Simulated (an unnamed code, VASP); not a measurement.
**CuI: VASP beside the unnamed code**

```
CELL_PARAMETERS angstrom
4.31000 0.00000 0.00000
-2.15500 3.73257 0.00000
0.00000 0.00000 7.09000
ATOMIC_POSITIONS crystal
I 0.66667 0.33333 0.88500
I 0.33333 0.66667 0.38500
Cu 0.66667 0.33333 0.50000
Cu 0.33333 0.66667 0.00000
```

Measurements of this composition are mostly on another form, of space group No. 216.

Alike in both runs: task single point; functional PBEsol; k mesh 7 × 7 × 4; occupations fermi-dirac, width 0.05 eV; no spin polarisation.

|  | VASP | unnamed code |
| --- | --- | --- |
| version | VASP 6.6.1 | unnamed code |
| potentials or method | VASP PAW PBE potentials, release 64 (I, Cu) | unnamed-code PAW |
| plane-wave cutoff (eV) | 520 | 420 |
| valence electrons in the cell | 36 | 72 |

|  | VASP | unnamed code | unnamed code less VASP |
| --- | --- | --- | --- |
| gap on the k mesh at the Fermi level (eV) | 1.01 | 0.99 | -0.020 |
| least direct gap on the mesh (eV) | 1.01 | 0.99 | -0.020 |
| pressure (GPa) | -3.1 | -3.2 | -0.07 |
| largest component of the traceless stress (GPa) | 0.46 | 0.45 | -0.011 |
| rms of the force components (eV/Å) | 0.074 | 0.073 | -0.0010 |

Atom by atom the forces differ by 0.001 eV/Å (rms over components). The two sets of potentials don't hold the same shells in valence.

Caveats: spin-orbit coupling is left out, which moves the levels of the heavy elements; the PAW data sets were made with another functional, which shifts forces and pressure a little (VASP); odd divisions of the mesh miss points on the zone boundary, where band edges often lie, so the gap on the mesh can be too wide (unnamed code); the PAW data sets come from PBE, with cores solved anew for the run's functional, which leaves a small shift of forces and pressure (unnamed code).

Cost of the runs:

|  | VASP | unnamed code |
| --- | --- | --- |
| wall time | not given | 12 s |
| run on | 1 core | 1 thread |
| processor | AMD EPYC 9R45 (Zen 5) | Intel Xeon at 2.3 GHz |
| launch command | `mpirun -np 1 vasp_std > vasp.out` | `dft run input.yaml --threads 1 --pin off --max-ram 3584MiB --backend cpu --events-out ev --progress --plain --runs-dir out` |

Each time is that of a single run on a host shared with other jobs, which can slow it. A time includes anything else that the run computed. The unnamed code was a development build. These times show the scale of the cost.
